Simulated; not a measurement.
The system is TiSb2.

```xyz
6
Lattice="-3.3300 3.3300 2.9090 3.3300 -3.3300 2.9090 3.3300 3.3300 -2.9090" Properties=species:S:1:pos:R:3 pbc="T T T"
Sb    1.0094    2.3206    2.9090
Sb    2.3206   -1.0094    2.9090
Sb    2.3206    1.0094    0.0000
Sb    1.0094    4.3394    0.0000
Ti    0.0000    0.0000    4.3635
Ti    0.0000    0.0000    1.4545
```

* Program: an electronic-structure code
* Task: single point
* Functional: PBEsol
* Potentials or basis: built-in PAW
* Cutoff: 420 eV (not typed: the program's choice for these potentials)
* k mesh: 6 × 6 × 6
* Occupations: fermi-dirac, width 0.05 eV
* Spin: no spin polarisation

On this cell: pressure -2.2 GPa; largest force 0.163 eV/Å; band gap on the k mesh none (metal or under the smearing width).

The same run follows on a disturbed copy (atoms moved at random, drawn with an rms of 0.05 Å):

```
CELL_PARAMETERS angstrom
-3.33000 3.33000 2.90900
3.33000 -3.33000 2.90900
3.33000 3.33000 -2.90900
ATOMIC_POSITIONS crystal
Sb 0.86063 0.66612 0.50130
Sb 0.34377 0.84075 0.18832
Sb 0.14573 0.34212 0.50308
Sb 0.64501 0.14555 0.79626
Ti 0.74738 0.74649 0.99400
Ti 0.24130 0.25382 0.00216
```

Question: What changes?

Answer: The energy (extrapolated to zero smearing) moves by +5.6 meV/atom; pressure -2.1 GPa; largest force 0.542 eV/Å; band gap on the k mesh none (metal or under the smearing width).

Forces on the atoms (eV/Å):
```
Sb   0.004 -0.158 -0.283
Sb   0.168 -0.161  0.150
Sb  -0.116 -0.102  0.120
Sb   0.233  0.076 -0.059
Ti   0.057 -0.059 -0.027
Ti  -0.346  0.405  0.100
```

Stress tensor (GPa, compression positive):
```
-1.63 -0.01  0.09
-0.01 -1.70  0.32
 0.09  0.32 -2.95
```

Caveats: the PAW data sets come from PBE, with cores solved anew for the run's functional, which leaves a small shift of forces and pressure.

Time and hardware: of two timed runs behind this (PBEsol single point; inputs of 6 atoms), the shorter took 11 s of wall time and the longer 42 s, on one thread of Intel Xeon at 2.3 GHz. Launch command: `dft run input.yaml --threads 1 --pin off --max-ram 3584MiB --backend cpu --events-out ev --progress --plain --runs-dir out`. The hosts were shared, and the program was a development build.
